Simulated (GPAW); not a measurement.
# MnPt3 (Pm-3m) in GPAW: equation of state with r2SCAN

Aim: the equation of state of MnPt3 with r2SCAN.

Program: GPAW 26.7.0. These are calculated values, not measurements. Logs are shortened: lines on timing, memory, paths and dates and some standing lists are left out, and cuts for length are marked. The log counts tension as positive stress, the text compression.

**1. The structure**

The structure is cubic, space group Pm-3m (No. 221). The conventional cell has a = 3.900 Å, b = 3.900 Å, c = 3.900 Å, α = 90.00°, β = 90.00°, γ = 90.00°. Around Pt (site symmetry 4/mmm) lie 8 Pt at 2.76 Å and 4 Mn at 2.76 Å. Mn (site symmetry m-3m) has 12 Pt at 2.76 Å as nearest neighbours.

**2. Equation of state, r2SCAN, collinear spin, ferromagnetic start**

File run.py:

```python
from ase import Atoms
from ase.eos import EquationOfState
from ase.io import Trajectory
from ase.units import GPa
from ase.parallel import parprint
from gpaw import GPAW, PW

atoms = Atoms(['Pt', 'Pt', 'Pt', 'Mn'],
              cell=[[3.9, 0.0, 0.0],
                    [0.0, 3.9, 0.0],
                    [0.0, 0.0, 3.9]],
              scaled_positions=[[0.5, 0.5, 0.0],
                                [0.5, 0.0, 0.5],
                                [0.0, 0.5, 0.5],
                                [0.0, 0.0, 0.0]],
              pbc=True)
atoms.set_initial_magnetic_moments([0.0, 0.0, 0.0, 4.0])

traj = Trajectory('eos.traj', 'w')
volumes, energies = [], []
for x in [0.94, 0.96, 0.98, 1.0, 1.02, 1.04, 1.06]:
    a = atoms.copy()
    a.set_cell(atoms.cell * x**(1 / 3), scale_atoms=True)
    calc = GPAW(mode=PW(600),
                xc='MGGA_X_R2SCAN+MGGA_C_R2SCAN',
                kpts={'size': (6, 6, 6), 'gamma': True},
                occupations={'name': 'fermi-dirac', 'width': 0.05},
                nbands=54,
                convergence={'density': 1e-05, 'energy': 1e-05},
                maxiter=150,
                txt=f'eos-{x:.2f}.txt')
    a.calc = calc
    energies.append(a.get_potential_energy(force_consistent=True))
    volumes.append(a.get_volume())
    p = -a.get_stress()[:3].mean() / GPa
    calc.write(f'eos-{x:.2f}.gpw')
    traj.write(a)
    parprint(f'{x:.2f} {volumes[-1]:10.4f} A^3 {energies[-1]:14.6f} eV {p:9.3f} GPa', flush=True)

v0, e0, B = EquationOfState(volumes, energies, eos='birchmurnaghan').fit()
parprint(f'V0 = {v0:.4f} A^3, E0 = {e0:.6f} eV, B0 = {B / GPa:.2f} GPa')
```

Potentials or basis: GPAW PAW data sets (gpaw-data 1.2.1), pw.

Run with:

```
$ OMP_NUM_THREADS=1 mpirun -n 4 gpaw python run.py
```

The program printed:

```text
__  _  _
 | _ |_)|_||  |
 |__||  | ||/\| - 26.7.0

Input parameters:
  mode=PW(ecut=600.0),
  convergence={'density': 1e-05, 'energy': 1e-05},
  kpts=MonkhorstPack(size=(6, 6, 6), gamma=True),
  maxiter=150,
  nbands=54,
  occupations=Occupations(name='fermi-dirac', width=0.05),
  xc=XC(name='MGGA_X_R2SCAN+MGGA_C_R2SCAN')

Diagonalizing LCAO Hamiltonian
Converting LCAO to pw mode
   .--------.
  /|        |
 * |        |
 |Pt        |
 | |  Pt    |
 | .--------.
 |/    Pt  /
 Mn-------*

Atoms  # Å, Bohr magnetons
|   | symbol |        x |        y |        z |    initial magnetic moments |
|---|--------|----------|----------|----------|-----------------------------|
| 0 |     Pt | 1.910193 | 1.910193 | 0.000000 | ( 0.0000,  0.0000,  0.0000) |
| 1 |     Pt | 1.910193 | 0.000000 | 1.910193 | ( 0.0000,  0.0000,  0.0000) |
| 2 |     Pt | 0.000000 | 1.910193 | 1.910193 | ( 0.0000,  0.0000,  0.0000) |
| 3 |     Mn | 0.000000 | 0.000000 | 0.000000 | ( 0.0000,  0.0000,  4.0000) |

Unit cell  # Å
| periodic |        x |        y |        z |  lengths |    angles |
|----------|----------|----------|----------|----------|-----------|
|      yes | 3.820386 | 0.000000 | 0.000000 | 3.820386 | 90.000000 |
|      yes | 0.000000 | 3.820386 | 0.000000 | 3.820386 | 90.000000 |
|      yes | 0.000000 | 0.000000 | 3.820386 | 3.820386 | 90.000000 |

Number of symmetries: 48
Symmetry operations  # r_c * U_cc + t_c -> r_c
|    | kind |            matrix            |
|----|------|------------------------------|
|  0 |  E   |  1, 0, 0,  0, 1, 0,  0, 0, 1 |
|  1 |  σ   |  1, 0, 0,  0, 1, 0,  0, 0,-1 |
|  2 |  σ   |  1, 0, 0,  0, 0, 1,  0, 1, 0 |
|  3 |  C4  |  1, 0, 0,  0, 0, 1,  0,-1, 0 |
|  4 |  C4  |  1, 0, 0,  0, 0,-1,  0, 1, 0 |
|  5 |  σ   |  1, 0, 0,  0, 0,-1,  0,-1, 0 |
|  6 |  σ   |  1, 0, 0,  0,-1, 0,  0, 0, 1 |
|  7 |  C2  |  1, 0, 0,  0,-1, 0,  0, 0,-1 |
|  8 |  σ   |  0, 1, 0,  1, 0, 0,  0, 0, 1 |
|  9 |  C2  |  0, 1, 0,  1, 0, 0,  0, 0,-1 |
| 10 |  C3  |  0, 1, 0,  0, 0, 1,  1, 0, 0 |
| 11 |  S6  |  0, 1, 0,  0, 0, 1, -1, 0, 0 |
| 12 |  S6  |  0, 1, 0,  0, 0,-1,  1, 0, 0 |
| 13 |  C3  |  0, 1, 0,  0, 0,-1, -1, 0, 0 |
| 14 |  C4  |  0, 1, 0, -1, 0, 0,  0, 0, 1 |
| 15 |  S4  |  0, 1, 0, -1, 0, 0,  0, 0,-1 |
| 16 |  C3  |  0, 0, 1,  1, 0, 0,  0, 1, 0 |
| 17 |  S6  |  0, 0, 1,  1, 0, 0,  0,-1, 0 |
| 18 |  σ   |  0, 0, 1,  0, 1, 0,  1, 0, 0 |
| 19 |  C4  |  0, 0, 1,  0, 1, 0, -1, 0, 0 |
| 20 |  C2  |  0, 0, 1,  0,-1, 0,  1, 0, 0 |
| 21 |  S4  |  0, 0, 1,  0,-1, 0, -1, 0, 0 |
| 22 |  S6  |  0, 0, 1, -1, 0, 0,  0, 1, 0 |
| 23 |  C3  |  0, 0, 1, -1, 0, 0,  0,-1, 0 |
| 24 |  S6  |  0, 0,-1,  1, 0, 0,  0, 1, 0 |
| 25 |  C3  |  0, 0,-1,  1, 0, 0,  0,-1, 0 |
| 26 |  C4  |  0, 0,-1,  0, 1, 0,  1, 0, 0 |
| 27 |  σ   |  0, 0,-1,  0, 1, 0, -1, 0, 0 |
| 28 |  S4  |  0, 0,-1,  0,-1, 0,  1, 0, 0 |
| 29 |  C2  |  0, 0,-1,  0,-1, 0, -1, 0, 0 |
| 30 |  C3  |  0, 0,-1, -1, 0, 0,  0, 1, 0 |
| 31 |  S6  |  0, 0,-1, -1, 0, 0,  0,-1, 0 |
| 32 |  C4  |  0,-1, 0,  1, 0, 0,  0, 0, 1 |
| 33 |  S4  |  0,-1, 0,  1, 0, 0,  0, 0,-1 |
| 34 |  S6  |  0,-1, 0,  0, 0, 1,  1, 0, 0 |
| 35 |  C3  |  0,-1, 0,  0, 0, 1, -1, 0, 0 |
| 36 |  C3  |  0,-1, 0,  0, 0,-1,  1, 0, 0 |
| 37 |  S6  |  0,-1, 0,  0, 0,-1, -1, 0, 0 |
| 38 |  σ   |  0,-1, 0, -1, 0, 0,  0, 0, 1 |
| 39 |  C2  |  0,-1, 0, -1, 0, 0,  0, 0,-1 |
| 40 |  σ   | -1, 0, 0,  0, 1, 0,  0, 0, 1 |
| 41 |  C2  | -1, 0, 0,  0, 1, 0,  0, 0,-1 |
| 42 |  C2  | -1, 0, 0,  0, 0, 1,  0, 1, 0 |
| 43 |  S4  | -1, 0, 0,  0, 0, 1,  0,-1, 0 |
| 44 |  S4  | -1, 0, 0,  0, 0,-1,  0, 1, 0 |
| 45 |  C2  | -1, 0, 0,  0, 0,-1,  0,-1, 0 |
| 46 |  C2  | -1, 0, 0,  0,-1, 0,  0, 0, 1 |
| 47 |  i   | -1, 0, 0,  0,-1, 0,  0, 0,-1 |

BZ-sampling:
  Number of BZ points: 216
  Number of IBZ points: 20

  Monkhorst-Pack size: [6, 6, 6]
  Monkhorst-Pack shift: [0.08333333333333333, 0.08333333333333333, 0.08333333333333333]

K-points  # in reciprocal-cell coordinates
|     |                                coordinates |     weight |
|-----|--------------------------------------------|------------|
|   0 | (  0.00000000,   0.00000000,   0.00000000) | 0.00462963 |
|   1 | (  0.16666667,   0.00000000,   0.00000000) | 0.02777778 |
|   2 | (  0.16666667,   0.16666667,   0.00000000) | 0.05555556 |
|   3 | (  0.16666667,   0.16666667,   0.16666667) | 0.03703704 |
|   4 | (  0.33333333,   0.00000000,   0.00000000) | 0.02777778 |
|   5 | (  0.33333333,   0.16666667,   0.00000000) | 0.11111111 |
|   6 | (  0.33333333,   0.16666667,   0.16666667) | 0.11111111 |
|   7 | (  0.33333333,   0.33333333,   0.00000000) | 0.05555556 |
|   8 | (  0.33333333,   0.33333333,   0.16666667) | 0.11111111 |
|   9 | (  0.33333333,   0.33333333,   0.33333333) | 0.03703704 |
| ... |                                            |            |
|  19 | (  0.50000000,   0.50000000,   0.50000000) | 0.00462963 |

Plane wave coefficients: 1881
Cutoff: 600.0 eV

Spin-components: 2 (collinear spins)
Bands:           54
Projectors:      24
Spin-degeneracy: 1
Datatype:        complex128

Parallelization:
  kpt:    4
  domain: 1
  band:   1

Density:
  Valence electrons: 63.0
  Components: 2
  Grid points: [24 24 24]
  Charge: 0.0  # |e|

Potential:
  Grid points: [24 24 24]

species:
  Pt:
    name:    Platinum
    Z:       78.0
    valence: 16
    core:    62
    charge:  0.0  # [|e|]
    compensation charges:
      type: gauss
      rc: 0.41  # [Å]
      lmax: 2
    cutoffs:
      filter: 2.26  # [Å]
      core: 2.26  # [Å]
    projectors
    | kind |    occ | energy [eV] | rcut [Å] |
    |------|--------|-------------|----------|
    |   6s |  1.000 |      -5.628 |    1.307 |
    |   5p |  6.000 |     -56.051 |    1.371 |
    |   6p |  0.000 |      -0.845 |    1.371 |
    |   5d |  9.000 |      -6.153 |    1.307 |
    |    s |        |      21.583 |    1.307 |
    |    d |        |      21.058 |    1.307 |

    Using partial waves for Pt as LCAO basis

  Mn:
    name:    Manganese
    Z:       25.0
    valence: 15
    core:    10
    charge:  0.0  # [|e|]
    compensation charges:
      type: gauss
      rc: 0.38  # [Å]
      lmax: 2
    cutoffs:
      filter: 2.14  # [Å]
      core: 0.86  # [Å]
    projectors
    | kind |    occ | energy [eV] | rcut [Å] |
    |------|--------|-------------|----------|
    |   3s |  2.000 |     -85.859 |    1.275 |
    |   4s |  2.000 |      -5.106 |    1.275 |
    |   3p |  6.000 |     -54.597 |    1.281 |
    |   4p |  0.000 |      -1.371 |    1.281 |
    |   3d |  5.000 |      -6.771 |    1.138 |
    |    d |        |      20.441 |    1.138 |

    Using partial waves for Mn as LCAO basis

Reference energy: -1532640.176375  # eV

eigensolver:
  PPCG
  Converge bands: occupied
  niter=2

density mixing:
  MSR1-Mixer
  Pratt-step length: 0.05
  Maximum mixing coefficient: 0.75
  Old densities: 10
  SVD Regularization: 0.005
  Good broyden scale: 1.0
  Trust region scale: 1.0
  Backstep threshold: 4.0
  History deletion threshold: 6.0
  Fourier metric: weight=20.0, sigma=0.015

occupation numbers:
  Fermi-Dirac:
    width: 0.0500  # eV

poisson solver:
  ecut: 4800.0  # eV

xc functional:
  name: MGGA_X_R2SCAN+MGGA_C_R2SCAN with 2 nearest neighbor stencil

convergence criteria:
- Maximum integral of absolute [dens]ity change: 1e-05 electrons / valence electron
- Maximum [total energy] change in last 3 cyles: 1e-05 eV / valence electron
- Maximum integral of absolute [eigenst]ate change: 4e-08 eV^2 / valence electron
maximum number of iterations: 150

SCF iterations
|iter     | |      energy | eigst |  dens |  magmom |
|---------|-|-------------|-------|-------|---------|
|iter:   1| |  -96.220036 | +0.50 |       |  +4.0026|
|iter:   2| |  -83.283811 | -1.21 | -1.05 |  +4.0137|
|iter:   3| |  -82.490261 | -2.27 | -1.18 |  +4.0446|
|iter:   4| |  -82.350519 | -2.35 | -1.49 |  +4.0832|
|iter:   5| |  -82.353344 | -3.22 | -1.83 |  +4.1097|
|iter:   6| |  -82.372344 | -2.93 | -2.02 |  +4.1686|
|iter:   7| |  -82.376571 | -3.53 | -2.38 |  +4.2269|
|iter:   8| |  -82.379246 | -3.67 | -2.68 |  +4.3892|
|iter:   9| |  -82.381582 | -4.31 | -2.72 |  +4.5078|
|iter:  10| |  -82.382455 | -4.75 | -2.90 |  +4.5834|
|iter:  11| |  -82.382557 | -5.38 | -3.32 |  +4.5746|
|iter:  12| |  -82.382760c| -5.62 | -3.75 |  +4.5945|
|iter:  13| |  -82.382682c| -6.48 | -4.12 |  +4.5835|
|iter:  14| |  -82.382728c| -7.05 | -4.43 |  +4.5882|
|iter:  15| |  -82.382707c| -7.79c| -4.81 |  +4.5857|
|iter:  16| |  -82.382711c| -7.85c| -5.14c|  +4.5861|

Converged in 16 steps
Energy contributions relative to reference atoms: (reference = -1532640.176375)

Energy contributions:
  Kinetic:          47.868375
  Coulomb:         -44.769498
  Zero:             -1.471937
  External:          0.000000
  Xc:              -83.996122
  Entropy:          -0.027060
  Spinorbit:         0.000000
  ----------------------------
  Free energy:     -82.396242
  Extrapolated:    -82.382711

dipole moment: (-21.567465, -21.567465, -21.567465)  # |e|*Ang

Total magnetic moment: (0.000000, 0.000000, 4.586149)

Local magnetic moments
|        x |        y |        z |
|----------|----------|----------|
| 0.000000 | 0.000000 | 0.226628 |  # Pt   0
| 0.000000 | 0.000000 | 0.226628 |  # Pt   1
| 0.000000 | 0.000000 | 0.226628 |  # Pt   2
| 0.000000 | 0.000000 | 3.845298 |  # Mn   3

Fermi level: 12.127
Eigenvalues  # (at kpt = [0.000, 0.000, 0.000])
| band index |      eig [eV] | occ [0-1] |      eig [eV] | occ [0-1] |
|------------|---------------|-----------|---------------|-----------|
|          0 |       -72.541 |     1.000 |       -66.975 |     1.000 |
|        ... |               |           |               |           |
|         20 |         8.162 |     1.000 |         9.115 |     1.000 |
|         21 |         8.162 |     1.000 |         9.115 |     1.000 |
|         22 |         8.162 |     1.000 |         9.115 |     1.000 |
|         23 |        10.059 |     1.000 |        11.014 |     1.000 |
|         24 |        10.059 |     1.000 |        11.014 |     1.000 |
|         25 |        11.481 |     1.000 |        12.444 |     0.002 |
[... 8 lines left out ...]
|         34 |        14.063 |     0.000 |        15.626 |     0.000 |
|         35 |        14.063 |     0.000 |        15.626 |     0.000 |
|        ... |               |           |               |           |
|         53 |        35.030 |     0.000 |        35.794 |     0.000 |

No gap
No difference between direct/indirect transitions

Stress tensor  # eV/Ang^3
|         x |         y |         z |
|-----------|-----------|-----------|
| -0.134585 |  0.000000 |  0.000000 |
|  0.000000 | -0.134585 |  0.000000 |
|  0.000000 |  0.000000 | -0.134585 |

# Writing to eos-0.94.gpw (mode='')
```

It took 9.8 min on 4 MPI ranks of Arm Neoverse V2, shared host; peak memory 0.94 GiB.

What came out:

| Item | Value |
| --- | --- |
| Equilibrium volume | 15.08 Å³/atom (rough: see the caveat) |
| Bulk modulus | 222 GPa (rough) |

Energy against volume, from the lowest point:
```tsv
volume (Å³/atom)	energy (meV/atom)
13.940	71.00
14.237	37.22
14.533	14.97
14.830	2.97
15.126	0.00
15.423	5.00
15.720	16.95
```

Caveat: the PAW data sets were made with another functional, which shifts forces and pressure a little. The run has no spin-orbit coupling, so splittings on Pt are missing.
